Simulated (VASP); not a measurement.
# Ge (P6_3/mmc) in VASP: a series of runs

Runs on Ge. Level: r2SCAN. Tasks: single point.

Everything below comes from runs of VASP 6.6.1. Logs are shortened: lines on timing, memory, paths and dates and some standing lists are left out, and cuts for length are marked.

## (1) The crystal as given

The structure is hexagonal, space group P6_3/mmc (No. 194). The conventional cell has a = 3.998 Å, b = 3.998 Å, c = 6.599 Å, α = 90.00°, β = 90.00°, γ = 120.00°. Around Ge (site symmetry 3m) lie 4 Ge at 2.45 to 2.47 Å.

This isn't the form of Ge at room conditions, which is diamond.

## (2) Single point, r2SCAN

The input, INCAR:

```
SYSTEM = Ge
ADDGRID = .False.
ALGO = Normal
EDIFF = 1E-6
ENCUT = 350
ISIF = 2
ISMEAR = 0
LASPH = .True.
LCHARG = .False.
LMIXTAU = .True.
LREAL = .False.
LWAVE = .False.
METAGGA = R2SCAN
NBANDS = 36
NELM = 100
PREC = Accurate
SIGMA = 0.05
```

The input, KPOINTS:

```
k-points
0
Gamma
  4 4 2
  0 0 0
```

The input, POSCAR:

```
Ge
1.0
    3.9975858431      0.0000000000      0.0000000000
   -1.9987929216      3.4620108940      0.0000000000
    0.0000000000      0.0000000000      6.5993779500
Ge
4
Direct
    0.3333333333      0.6666666667      0.9370987500
    0.6666666667      0.3333333333      0.4370987500
    0.3333333333      0.6666666667      0.5629012500
    0.6666666667      0.3333333333      0.0629012500
```

Potentials or basis: VASP PAW PBE potentials, release 64 (Ge_d).

Command:

```sh
$ cat potpaw_PBE.64/Ge_d/POTCAR > POTCAR
$ mpirun -np 1 vasp_std > vasp.out
```

OUTCAR:

```text
SYSTEM = Ge
   EDIFF = 1E-6
   ENCUT = 350
   ISIF = 2
   ISMEAR = 0
   LASPH = .True.
   LREAL = .False.
   METAGGA = R2SCAN
   NELM = 100
   PREC = Accurate

 Found      8 irreducible k-points:

 Following reciprocal coordinates:
            Coordinates               Weight
  0.000000  0.000000  0.000000      1.000000
  0.250000  0.000000  0.000000      6.000000
  0.500000  0.000000  0.000000      3.000000
  0.250000  0.250000  0.000000      6.000000
  0.000000  0.000000  0.500000      1.000000
  0.250000  0.000000  0.500000      6.000000
   k-points           NKPTS =      8   k-points in BZ     NKDIM =      8   number of bands    NBANDS=     36
   number of dos      NEDOS =    301   number of ions     NIONS =      4
   total plane-waves  NPLWV =  23040
   dimension x,y,z NGX =    24 NGY =   24 NGZ =   40
   dimension x,y,z NGXF=    48 NGYF=   48 NGZF=   80
   ions per type =               4
   NGX,Y,Z   is equivalent  to a cutoff of   9.98,  9.98, 10.08 a.u.
   NGXF,Y,Z  is equivalent  to a cutoff of  19.96, 19.96, 20.15 a.u.
 SYSTEM =  Ge
   PREC   = accura    normal or accurate (medium, high low for compatibility)
   ISTART =      0    job   : 0-new  1-cont  2-samecut
   ICHARG =      2    charge: 1-file 2-atom 10-const
   ISPIN  =      1    spin polarized calculation?
   LNONCOLLINEAR =      F non collinear calculations
   LSORBIT =      F    spin-orbit coupling
   LASPH  =      T    aspherical Exc in radial PAW
   ENCUT  =  350.0 eV  25.72 Ry    5.07 a.u.   6.10  6.10 10.07*2*pi/ulx,y,z
   NELM   =    100;   NELMIN=  2; NELMDL= -5     # of ELM steps
   EDIFF  = 0.1E-05   stopping-criterion for ELM
   LREAL  =      F    real-space projection
   EDIFFG = 0.1E-04   stopping-criterion for IOM
   NSW    =      0    number of steps for IOM
   IBRION =     -1    ionic relax: 0-MD 1-quasi-New 2-CG
   NFREE  =      0    steps in history (QN), initial steepest desc. (CG)
   ISIF   =      2    stress and relaxation
   ISYM   =      2    0-nonsym 1-usesym 2-fastsym
   POTIM  = 0.5000    time-step for ionic-motion
   TEBEG  =    0.0;   TEEND  =   0.0 temperature during run
   PSTRESS=    0.0 pullay stress
   NELECT =      56.0000    total number of electrons
   NUPDOWN=      -1.0000    fix difference up-down
   EMIN   =  10.00;   EMAX   =-10.00  energy-range for DOS
   EFERMI =   0.00;   METHOD = LEGACY
   ISMEAR =     0;   SIGMA  =   0.05  broadening in eV -4-tet -1-fermi 0-gaus
   EFERMI_NEDOS =   21; number of points for ismear=-14 and -15
   IALGO  =     38    algorithm
   IMIX   =      4    mixing-type and parameters
     AMIX     =   0.40;   BMIX     =  1.00
     AMIX_MAG =   1.60;   BMIX_MAG =  1.00
  volume/ion in A,a.u.               =      22.83       154.09
  Fermi-wavevector in a.u.,A,eV,Ry     =   1.390789  2.628209 26.317650  1.934293
  Thomas-Fermi vector in A             =   2.514690
   LORBIT       =      0    0 simple, 1 ext, 2 COOP (PROOUT), +10 PAW based schemes
   METAGGA = R2SCAN    functional components
   LHFCALC =     F    Hartree Fock is set to
   AEXX    =    0.0000 exact exchange contribution
   IVDW    =     0    specifies the selected vdW correction
   LEPSILON=     F    determine dielectric tensor
   LRPA    =     F    only Hartree local field effects (RPA)
 non-spin polarized calculation
 Gauss-broadening in eV      SIGMA  =   0.05
  energy-cutoff  :      350.00
  volume of cell :       91.33
 maximum number of plane-waves:      1372
   NGX = 13   NGY = 13   NGZ = 21

 number of electron      55.9999900 magnetization

 Free energy of the ion-electron system (eV)
  ---------------------------------------------------
  ext. energy  EPLUGINS =         0.00000000
  ---------------------------------------------------
  free energy    TOTEN  =       -55.18839299 eV

  energy without entropy =      -55.18682509  energy(sigma->0) =      -55.18760904

 E-fermi :   4.9463     XC(G=0): -10.7598

 val. band max:        4.9047316363   @ k =   0.0000   0.0000   0.0000
 cond. band min:       4.9713916477   @ k =   0.0000   0.0000   0.0000
 fundamental gap:      0.0666600113
 Fermi energy:         4.9463351303

 k-point     1 :       0.0000    0.0000    0.0000
  band No.  band energies     occupation
      1     -20.7672      2.00000
      2     -20.7671      2.00000
      3     -20.7358      2.00000
      4     -20.7258      2.00000
      5     -20.7258      2.00000
      6     -20.7226      2.00000
[... 28 lines left out ...]
     35       9.6047      0.00000
     36      11.4807      0.00000

 k-point     2 :       0.2500    0.0000    0.0000
  band No.  band energies     occupation
      1     -20.7896      2.00000
      2     -20.7738      2.00000
      3     -20.7586      2.00000
      4     -20.7391      2.00000
      5     -20.7210      2.00000
      6     -20.6933      2.00000
[... 28 lines left out ...]
     35      11.6179      0.00000
     36      11.9477      0.00000

 k-point     3 :       0.5000    0.0000    0.0000
  band No.  band energies     occupation
      1     -20.7870      2.00000
      2     -20.7805      2.00000
      3     -20.7750      2.00000
      4     -20.7462      2.00000
      5     -20.6988      2.00000
      6     -20.6803      2.00000
[... 28 lines left out ...]
     35      12.7919      0.00000
     36      13.5166      0.00000

 k-point     4 :       0.2500    0.2500    0.0000
  band No.  band energies     occupation
      1     -20.7897      2.00000
      2     -20.7882      2.00000
      3     -20.7759      2.00000
      4     -20.7616      2.00000
      5     -20.6798      2.00000
      6     -20.6610      2.00000
[... 28 lines left out ...]
     35      11.1803      0.00000
     36      12.0425      0.00000

 k-point     5 :       0.0000    0.0000    0.5000
  band No.  band energies     occupation
      1     -20.7508      2.00000
      2     -20.7508      2.00000
      3     -20.7507      2.00000
      4     -20.7507      2.00000
      5     -20.7278      2.00000
      6     -20.7278      2.00000
[... 28 lines left out ...]
     35      10.8285      0.00000
     36      10.8285      0.00000

 k-point     6 :       0.2500    0.0000    0.5000
  band No.  band energies     occupation
      1     -20.7646      2.00000
      2     -20.7646      2.00000
      3     -20.7589      2.00000
      4     -20.7589      2.00000
      5     -20.7181      2.00000
      6     -20.7181      2.00000
[... 28 lines left out ...]
     35      10.8972      0.00000
     36      10.8972      0.00000

 [... further k-points ...]

------------------------ aborting loop because EDIFF is reached ----------------------------------------

  FORCE on cell =-STRESS in cart. coord.  units (eV):
  Direction    XX          YY          ZZ          XY          YZ          ZX
  --------------------------------------------------------------------------------------
  -------------------------------------------------------------------------------------
  Total        0.4637904      0.4637904     -0.7251814     -0.0000000      0.0000000     -0.0000000
  in kB        8.1358526      8.1358526    -12.7211981     -0.0000000      0.0000000     -0.0000000
  external PRESSURE =       1.1835024 kB  Pullay stress =       0.0000000 kB

 VOLUME and BASIS-vectors are now :
 -----------------------------------------------------------------------------
  energy-cutoff  :      350.00
  volume of cell :       91.33
      direct lattice vectors                 reciprocal lattice vectors
     3.997585843  0.000000000  0.000000000     0.250150976  0.144424733  0.000000000
    -1.998792922  3.462010894  0.000000000     0.000000000  0.288849467  0.000000000
     0.000000000  0.000000000  6.599377950     0.000000000  0.000000000  0.151529433

 POSITION                                       TOTAL-FORCE (eV/Angst)
 -----------------------------------------------------------------------------------
     -0.00000      2.30801      6.18427         0.000000     -0.000000      0.019381
      1.99879      1.15400      2.88458         0.000000      0.000000      0.019381
     -0.00000      2.30801      3.71480        -0.000000      0.000000     -0.019381
      1.99879      1.15400      0.41511         0.000000      0.000000     -0.019381
 -----------------------------------------------------------------------------------
    total drift:                               -0.000000      0.000000     -0.000000

  FREE ENERGIE OF THE ION-ELECTRON SYSTEM (eV)
  ---------------------------------------------------
  free  energy   TOTEN  =       -55.1883929870 eV

  energy  without entropy=      -55.1868250914  energy(sigma->0) =      -55.18760904
```

Run time: 40 s. Hardware: 1 thread of Intel Xeon 6975P-C (Granite Rapids), shared host; peak memory 0.15 GiB.

The run converged, but some of its settings lie outside the range that counts as converged, so its numbers aren't taken as properties of the crystal.

Results:

```yaml
Free_energy: -55.1884 eV
Largest_force: 0.019 eV/Å
Band_gap_on_the_k_mesh: 0.07 eV, direct
```

Caveat: the k mesh is coarse (spacing up to 0.48 Å⁻¹), so the values aren't converged; the cutoff is under 1.25 times the usual one of these potentials, so pressure, stress and relaxed cells hold a basis-set (Pulay) error; the PAW data sets were made with another functional, which shifts forces and pressure a little.

## (3) Single point, r2SCAN

Changes to INCAR since step 2:

```diff
@@ -4,3 +4,3 @@
 EDIFF = 1E-6
-ENCUT = 350
+ENCUT = 200
 ISIF = 2
```

The input, KPOINTS:

```
k-points
0
Gamma
  5 5 3
  0 0 0
```

POSCAR is that of step 2.

Potentials or basis: VASP PAW PBE potentials, release 64 (Ge_d).

Command:

```sh
$ cat potpaw_PBE.64/Ge_d/POTCAR > POTCAR
$ mpirun -np 1 vasp_std > vasp.out
```

Wall time 51 s (1 thread of Intel Xeon 6975P-C (Granite Rapids), shared host); peak memory 0.12 GiB.

The run converged, but a check on its numbers failed (symmetry, net force, bounds or a known fault of this set-up), so they aren't taken as properties of the crystal.

Caveat: the k mesh is coarse (spacing up to 0.36 Å⁻¹), so the values aren't converged; the cutoff lies under the usual one of these potentials, so the numbers hold a large basis-set error; the pressure on the cell as given is tens of GPa; the PAW data sets were made with another functional, which shifts forces and pressure a little.

## (4) Single point, r2SCAN

Changes to INCAR since step 3:

```diff
@@ -4,3 +4,3 @@
 EDIFF = 1E-6
-ENCUT = 200
+ENCUT = 400
 ISIF = 2
```

The input, KPOINTS:

```
k-points
0
Gamma
  4 4 2
  0 0 0
```

POSCAR is that of step 3.

Command:

```sh
$ cat potpaw_PBE.64/Ge_d/POTCAR > POTCAR
$ mpirun -np 1 vasp_std > vasp.out
```

It took 57 s on 1 thread of Intel Xeon 6975P-C (Granite Rapids), shared host; peak memory 0.18 GiB.

The run converged, but some of its settings lie outside the range that counts as converged, so its numbers aren't taken as properties of the crystal.

Results:

```
Free energy            : -55.1821 eV
Pressure               : -0.2 GPa
Largest force          : 0.010 eV/Å
Band gap on the k mesh : 0.07 eV, direct
```

Caveat: the k mesh is coarse (spacing up to 0.48 Å⁻¹), so the values aren't converged; the PAW data sets were made with another functional, which shifts forces and pressure a little.

## (5) The reference run

An earlier run on the cell as given: functional PBE; potentials or basis VASP PAW PBE potentials, release 64 (Ge_d); cutoff 520 eV; k mesh 8 × 8 × 4; occupations fermi-dirac, width 0.05 eV; no spin polarisation.

- Pressure: 2.9 GPa
- Largest force: 0.014 eV/Å
- Band gap on the k mesh: 0.12 eV, direct
